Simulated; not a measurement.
## A series in volume scale on ZnO

All results are calculated. Free energy against uniform scaling of the volume at fixed shape and fractions; periodic cell, basis, potentials, k mesh and filling as listed.

The cell before it is scaled or strained (space group P6_3/mmc, No. 194):
```
cell vectors (Å)
   3.2880     0.0000     0.0000
  -1.6440     2.8475     0.0000
   0.0000     0.0000     7.1304
atoms (fractions of the cell vectors)
Zn  0.00000  0.00000  0.75000
Zn  0.00000  0.00000  0.25000
O   0.33333  0.66667  0.25000
O   0.66667  0.33333  0.75000
```

Settings of every row: functional PBEsol; dispersion none; potentials PAW; wave cutoff 510 eV; density cutoff 2040 eV; k mesh 12x12x4; k shift 0x0x0; occupations fermi dirac; smearing width 0.05 eV; spin none.

Limits: the cell comes from a prototype or a list of computed structures and needn't be the stable phase.

```csv
row,volume scale,V (Å³/atom),energy above lowest point (meV/atom),pressure (GPa)
1,0.94,15.688,0.4,1.28
2,0.96,16.022,0,-0.87
3,0.98,16.356,3.9,-2.78
4,1,16.69,11.5,-4.49
5,1.02,17.024,?,?
6,1.04,17.357,36.4,-7.37
7,1.06,17.691,53.1,-8.59
```

Question: what energy above lowest point and pressure should row 5 give?

Worked fit of energy above lowest point. Take u = (V_r/V)^(2/3) − 1 with V_r = 16.523 Å³ an atom, which is twice the finite (Eulerian) strain; such expansions in the strain, on which the Birch-Murnaghan equation of state is built, carry the rest volume and the bulk modulus. The shown rows have u = 0.03518, 0.02074, 0.0068, -0.00668, -0.0323, -0.04451. Least squares give energy above lowest point = 7.24 − 564 × u + 10480 × u² meV/atom; a straight line predicts inner rows, each left out in turn, worse (root mean square 6.5 against 0.043 meV/atom). The rows lie off it by 0.0, -0.1, 0.0, 0.0, 0.0, 0.0. Its lowest point lies at u = 0.0269, or V = 15.88 Å³ an atom, and the curvature there gives the bulk modulus at fixed shape and fractions, B = (4/9)(1 + u)² E″(u)/V = 99.1 GPa. Letting shape and atoms relax would as a rule lower it, by much in layered, chain or molecular crystals. The withheld row has u = -0.01972, so the fit gives 7.24 − 564 × (-0.01972) + 10480 × (-0.01972)² = 22.4 meV/atom.

The calculation gave 22.4 meV/atom. The fit meets it to the printed digit.

Worked fit of pressure. Take u = (V_r/V)^(2/3) − 1 with V_r = 16.523 Å³ an atom, which is twice the finite (Eulerian) strain; such expansions in the strain, on which the Birch-Murnaghan equation of state is built, carry the rest volume and the bulk modulus. The shown rows have u = 0.03518, 0.02074, 0.0068, -0.00668, -0.0323, -0.04451. Least squares give pressure = −3.66 + 126.53 × u + 376.9 × u² + 507 × u³ GPa; a parabola predicts inner rows, each left out in turn, worse (root mean square 0.0094 against 0.0027 GPa). All shown rows lie on it to the printed digit. The pressure vanishes at u = 0.0267, or V = 15.88 Å³ an atom, and there the bulk modulus at fixed shape and fractions is B = −V dP/dV = (2/3)(1 + u) dP/du = 101 GPa. Letting shape and atoms relax would as a rule lower it, by much in layered, chain or molecular crystals. The withheld row has u = -0.01972, so the fit gives −3.66 + 126.53 × (-0.01972) + 376.9 × (-0.01972)² + 507 × (-0.01972)³ = -6.01 GPa.

The calculation gave -6.01 GPa. The fit meets it to the printed digit.

Cost: 7 timed runs behind this (inputs of 4 atoms) needed 4.4 to 5.5 s of wall time each (median 4.8 s), on one thread of Intel Xeon at 2.3 GHz. The hosts were shared, so the times are rough. The program was a development build.
